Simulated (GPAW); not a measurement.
# AlFe3C (Pm-3m) in GPAW: convergence with density grid spacing (A)

Aim: find how far density grid spacing (A) must go before the results for AlFe3C settle, at PBE. This setting moves, with any that are tied to it; all else stays.

Everything below comes from runs of GPAW 26.7.0. Logs are shortened: lines on timing, memory, paths and dates and some standing lists are left out, and cuts for length are marked. The log counts tension as positive stress, the text compression.

**1. Starting point**

The structure is cubic, space group Pm-3m (No. 221). The conventional cell has a = 3.790 Å, b = 3.790 Å, c = 3.790 Å, α = 90.00°, β = 90.00°, γ = 90.00°. Fe (site symmetry 4/mmm) is surrounded by 2 C at 1.89 Å. Around Al (site symmetry m-3m) lie 12 Fe at 2.68 Å. Around C (site symmetry m-3m) lie 6 Fe at 1.89 Å.

The cell comes from a database or a generator and needn't be the stable form of this composition.

**2. With density grid spacing (A) 0.24**

File run.py:

```python
from ase import Atoms
from ase.dft.bandgap import bandgap
from ase.io import write
from ase.units import GPa
from gpaw import GPAW, PW

atoms = Atoms(['Fe', 'Fe', 'Fe', 'Al', 'C'],
              cell=[[3.78977536, 0.0, 0.0],
                    [0.0, 3.78977536, 0.0],
                    [0.0, 0.0, 3.78977536]],
              scaled_positions=[[0.5, 0.0, 0.5],
                                [0.5, 0.5, 0.0],
                                [0.0, 0.5, 0.5],
                                [0.0, 0.0, 0.0],
                                [0.5, 0.5, 0.5]],
              pbc=True)
atoms.set_initial_magnetic_moments([3.0, 3.0, 3.0, 0.0, 0.0])

calc = GPAW(mode=PW(800),
            h=0.24,
            xc='PBE',
            kpts={'size': (5, 5, 5), 'gamma': True},
            occupations={'name': 'fermi-dirac', 'width': 0.05},
            nbands=33,
            convergence={'density': 1e-05, 'energy': 1e-05},
            maxiter=100,
            txt='gpaw.txt')
atoms.calc = calc
energy = atoms.get_potential_energy()
forces = atoms.get_forces()
stress = atoms.get_stress()
calc.write('gs.gpw')
write('result.traj', atoms)
print(f'Energy: {energy:.6f} eV')
print('Forces (eV/A):')
print(forces.round(4))
print('Stress (GPa):', (stress / GPa).round(3))
print('Moments:', calc.get_magnetic_moments().round(3))
print('Fermi level:', round(calc.get_fermi_level(), 4), 'eV')
print(f'Gap: {bandgap(calc)[0]:.4f} eV, direct: {bandgap(calc, direct=True)[0]:.4f} eV')
```

Potentials or basis: GPAW PAW data sets (gpaw-data 1.2.1), pw.

Run with:

```
> OMP_NUM_THREADS=1 python run.py
```

It took 1.7 s on 1 thread of Arm Neoverse V2, shared host; peak memory 0.14 GiB.

The input was rejected before any iteration.

**3. With density grid spacing (A) 0.2**

Edit run.py of step 2 so:

```diff
@@ -19,3 +19,3 @@
 calc = GPAW(mode=PW(800),
-            h=0.24,
+            h=0.2,
             xc='PBE',
```

Potentials or basis: GPAW PAW data sets (gpaw-data 1.2.1), pw.

Run with:

```
> OMP_NUM_THREADS=1 python run.py
```

Run time: 35 s. Hardware: 1 thread of Arm Neoverse V2, shared host; peak memory 0.19 GiB.

Results:

* Free energy: -40.7739 eV
* Pressure: -4.1 GPa
* Band gap on the k mesh: none (metal or under the smearing width)
* Net moment: 3.19 μB per cell
* Site moments: Fe +1.15; Al -0.07; C -0.06 μB

**4. With density grid spacing (A) 0.17**

Edit run.py of step 3 so:

```diff
@@ -19,3 +19,3 @@
 calc = GPAW(mode=PW(800),
-            h=0.2,
+            h=0.17,
             xc='PBE',
```

Run with:

```
> OMP_NUM_THREADS=1 python run.py
```

It took 45 s on 1 thread of Arm Neoverse V2, shared host; peak memory 0.2 GiB.

Results:

```yaml
Free_energy: -40.7743 eV
Pressure: -4.1 GPa
Band_gap_on_the_k_mesh: none (metal or under the smearing width)
Net_moment: 3.19 μB per cell
Site_moments: Fe +1.15; Al -0.07; C -0.06 μB
```

**5. With density grid spacing (A) 0.15**

Edit run.py of step 4 so:

```diff
@@ -19,3 +19,3 @@
 calc = GPAW(mode=PW(800),
-            h=0.17,
+            h=0.15,
             xc='PBE',
```

Run with:

```
> OMP_NUM_THREADS=1 python run.py
```

Run time: 55 s. Hardware: 1 thread of Arm Neoverse V2, shared host; peak memory 0.22 GiB.

Results (log left out):

| Quantity | Value |
| --- | --- |
| Free energy | -40.7745 eV |
| Pressure | -4.1 GPa |
| Band gap on the k mesh | none (metal or under the smearing width) |
| Net moment | 3.19 μB per cell |
| Site moments | Fe +1.15; Al -0.07; C -0.06 μB |

**6. With density grid spacing (A) 0.13**

Edit run.py of step 5 so:

```diff
@@ -19,3 +19,3 @@
 calc = GPAW(mode=PW(800),
-            h=0.15,
+            h=0.13,
             xc='PBE',
```

Potentials or basis: GPAW PAW data sets (gpaw-data 1.2.1), pw.

Run with:

```
> OMP_NUM_THREADS=1 python run.py
```

It took 67 s on 1 thread of Arm Neoverse V2, shared host; peak memory 0.25 GiB.

The run converged. Its results:

```
Free energy            : -40.7747 eV
Pressure               : -4.1 GPa
Band gap on the k mesh : none (metal or under the smearing width)
Net moment             : 3.19 μB per cell
Site moments           : Fe +1.15; Al -0.07; C -0.06 μB
```

**7. With density grid spacing (A) 0.11**

Edit run.py of step 6 so:

```diff
@@ -19,3 +19,3 @@
 calc = GPAW(mode=PW(800),
-            h=0.13,
+            h=0.11,
             xc='PBE',
```

Run with:

```
> OMP_NUM_THREADS=1 python run.py
```

Wall time 97 s (1 thread of Arm Neoverse V2, shared host); peak memory 0.3 GiB.

Results (log left out):

| Property | Result |
| --- | --- |
| Free energy | -40.7748 eV |
| Pressure | -4.1 GPa |
| Band gap on the k mesh | none (metal or under the smearing width) |
| Net moment | 3.19 μB per cell |
| Site moments | Fe +1.15; Al -0.07; C -0.06 μB |

**8. With density grid spacing (A) 0.09**

Edit run.py of step 7 so:

```diff
@@ -19,3 +19,3 @@
 calc = GPAW(mode=PW(800),
-            h=0.11,
+            h=0.09,
             xc='PBE',
```

Potentials or basis: GPAW PAW data sets (gpaw-data 1.2.1), pw.

Run with:

```
> OMP_NUM_THREADS=1 python run.py
```

gpaw.txt:

```text
__  _  _
 | _ |_)|_||  |
 |__||  | ||/\| - 26.7.0

Input parameters:
  mode=PW(ecut=800.0),
  convergence={'density': 1e-05, 'energy': 1e-05},
  h=0.09,
  kpts=MonkhorstPack(size=(5, 5, 5), gamma=True),
  maxiter=100,
  nbands=33,
  occupations=Occupations(name='fermi-dirac', width=0.05),
  xc=XC(name='PBE')

Diagonalizing LCAO Hamiltonian
Converting LCAO to pw mode
   .--------.
  /|        |
 * |        |
 | |        |
 |Fe   C    |
 | .-Fe-----.
 |/    Fe  /
 Al-------*

Atoms  # Å, Bohr magnetons
|   | symbol |        x |        y |        z |    initial magnetic moments |
|---|--------|----------|----------|----------|-----------------------------|
| 0 |     Fe | 1.894888 | 0.000000 | 1.894888 | ( 0.0000,  0.0000,  3.0000) |
| 1 |     Fe | 1.894888 | 1.894888 | 0.000000 | ( 0.0000,  0.0000,  3.0000) |
| 2 |     Fe | 0.000000 | 1.894888 | 1.894888 | ( 0.0000,  0.0000,  3.0000) |
| 3 |     Al | 0.000000 | 0.000000 | 0.000000 | ( 0.0000,  0.0000,  0.0000) |
| 4 |      C | 1.894888 | 1.894888 | 1.894888 | ( 0.0000,  0.0000,  0.0000) |

Unit cell  # Å
| periodic |        x |        y |        z |  lengths |    angles |
|----------|----------|----------|----------|----------|-----------|
|      yes | 3.789775 | 0.000000 | 0.000000 | 3.789775 | 90.000000 |
|      yes | 0.000000 | 3.789775 | 0.000000 | 3.789775 | 90.000000 |
|      yes | 0.000000 | 0.000000 | 3.789775 | 3.789775 | 90.000000 |

Number of symmetries: 48
Symmetry operations  # r_c * U_cc + t_c -> r_c
|    | kind |            matrix            |
|----|------|------------------------------|
|  0 |  E   |  1, 0, 0,  0, 1, 0,  0, 0, 1 |
|  1 |  σ   |  1, 0, 0,  0, 1, 0,  0, 0,-1 |
|  2 |  σ   |  1, 0, 0,  0, 0, 1,  0, 1, 0 |
|  3 |  C4  |  1, 0, 0,  0, 0, 1,  0,-1, 0 |
|  4 |  C4  |  1, 0, 0,  0, 0,-1,  0, 1, 0 |
|  5 |  σ   |  1, 0, 0,  0, 0,-1,  0,-1, 0 |
|  6 |  σ   |  1, 0, 0,  0,-1, 0,  0, 0, 1 |
[... 204 lines left out ...]
|iter:   7| |  -40.735555 | -2.72 | -1.41 |  +3.4349|
|iter:   8| |  -40.752864 | -3.01 | -1.78 |  +3.0787|
|iter:   9| |  -40.755038 | -4.03 | -2.12 |  +3.3265|
|iter:  10| |  -40.755601 | -4.21 | -2.69 |  +3.1548|
|iter:  11| |  -40.755678 | -5.34 | -2.91 |  +3.2051|
|iter:  12| |  -40.755663c| -5.97 | -3.49 |  +3.1878|
|iter:  13| |  -40.755615c| -6.58 | -3.83 |  +3.1904|
|iter:  14| |  -40.755613c| -7.67c| -4.34 |  +3.1887|
|iter:  15| |  -40.755612c| -8.17c| -5.05c|  +3.1884|

Converged in 15 steps
Energy contributions relative to reference atoms: (reference = -111489.415180)

Energy contributions:
  Kinetic:          26.162299
  Coulomb:         -22.195859
  Zero:              0.381756
  External:          0.000000
  Xc:              -45.084492
  Entropy:          -0.038634
  Spinorbit:         0.000000
  ----------------------------
  Free energy:     -40.774929
  Extrapolated:    -40.755612

dipole moment: (-15.733341, -15.733341, -15.733341)  # |e|*Ang

Total magnetic moment: (0.000000, 0.000000, 3.188389)

Local magnetic moments
|        x |        y |         z |
|----------|----------|-----------|
| 0.000000 | 0.000000 |  1.153992 |  # Fe   0
| 0.000000 | 0.000000 |  1.153992 |  # Fe   1
| 0.000000 | 0.000000 |  1.153992 |  # Fe   2
| 0.000000 | 0.000000 | -0.066672 |  # Al   3
| 0.000000 | 0.000000 | -0.057716 |  # C    4

Fermi level: 9.887
Eigenvalues  # (at kpt = [0.000, 0.000, 0.000])
| band index |      eig [eV] | occ [0-1] |      eig [eV] | occ [0-1] |
|------------|---------------|-----------|---------------|-----------|
|          0 |        -3.883 |     1.000 |        -3.936 |     1.000 |
|        ... |               |           |               |           |
|          9 |         6.441 |     1.000 |         7.153 |     1.000 |
|         10 |         8.341 |     1.000 |         9.639 |     0.993 |
|         11 |         8.341 |     1.000 |         9.639 |     0.993 |
|         12 |         8.341 |     1.000 |         9.797 |     0.859 |
|         13 |         8.820 |     1.000 |         9.797 |     0.859 |
|         14 |         8.820 |     1.000 |         9.797 |     0.859 |
[... 8 lines left out ...]
|         23 |        15.552 |     0.000 |        16.067 |     0.000 |
|         24 |        15.552 |     0.000 |        16.067 |     0.000 |
|        ... |               |           |               |           |
|         32 |        25.979 |     0.000 |        25.933 |     0.000 |

No gap
No difference between direct/indirect transitions

Forces  # eV/Ang
|        x |        y |        z |
|----------|----------|----------|
| -0.00000 |  0.00000 |  0.00000 |  # Fe   0
|  0.00000 |  0.00000 |  0.00000 |  # Fe   1
|  0.00000 | -0.00000 | -0.00000 |  # Fe   2
|  0.00000 |  0.00000 |  0.00000 |  # Al   3
|  0.00000 |  0.00000 |  0.00000 |  # C    4

Stress tensor  # eV/Ang^3
|         x |         y |        z |
|-----------|-----------|----------|
|  0.025518 | -0.000000 | 0.000000 |
| -0.000000 |  0.025518 | 0.000000 |
|  0.000000 |  0.000000 | 0.025518 |

# Writing to gs.gpw (mode='')
```

Run time: 2.9 min. Hardware: 1 thread of Arm Neoverse V2, shared host; peak memory 0.47 GiB.

Results:

* Free energy: -40.7749 eV
* Pressure: -4.1 GPa
* Band gap on the k mesh: none (metal or under the smearing width)
* Net moment: 3.19 μB per cell
* Site moments: Fe +1.15; Al -0.07; C -0.06 μB

**9. Result**

```
density grid spacing (A)  energy less the tightest run, at zero smearing (meV/atom)  SCF cycles  CPU time (s)  peak memory (GiB)
                    0.24                                                    refused           -             -                  -
                     0.2                                                       0.21          15            35               0.19
                    0.17                                                       0.13          15            45                0.2
                    0.15                                                       0.08          15            55               0.22
                    0.13                                                       0.05          15            67               0.25
                    0.11                                                       0.02          15            97                0.3
                    0.09                                                       0.00          15           170               0.47
```

Against the tightest run, the energy stays within 1 meV/atom from 0.2 on. The tightest run that finished is the yardstick and may itself not be fully converged.
